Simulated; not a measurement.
Crystal: TiAs.

```
As Ti
1.0
     3.68019    0.00000    0.00000
    -1.84009    3.18714    0.00000
     0.00000    0.00000    6.02367
As Ti
2 2
Direct
  0.33333 0.66667 0.25000
  0.66667 0.33333 0.75000
  0.00000 0.00000 0.00000
  0.00000 0.00000 0.50000
```

The cell is a database's computed one.

Base run:

* Program: an electronic-structure code
* Functional: r2SCAN
* Potentials or basis: built-in PAW
* Cutoff: 500 eV (not typed: the program's choice for these potentials)
* k mesh: 8 × 8 × 5
* Occupations: fermi-dirac, width 0.05 eV
* Spin: no spin polarisation

Its results: band gap on the k mesh none (metal or under the smearing width); pressure -0.1 GPa.

The run is repeated on the same cell with these changes: hubbard terms from none to Ti d U = 5 eV; hubbard projectors from none to ortho-atomic (the default). What comes out?

Band gap on the k mesh none (metal or under the smearing width); pressure 8.0 GPa.

Caveats: the PAW data sets come from PBE, with cores solved anew for the run's functional, which leaves a small shift of forces and pressure; U without spin polarisation on a metal has little footing (some runs); the U is typed as a test and isn't derived for this compound (some runs).

Of two timed runs behind this (inputs of 4 atoms), the shorter took 14 s of wall time and the longer 16 s, on 2 threads of Arm Neoverse V1. Launch command: `dft run input.yaml --threads 2 --pin off --max-ram 5632MiB --backend cpu --events-out ev --progress --plain --runs-dir out`. The hosts were shared, so the times are rough. The program was a development build.
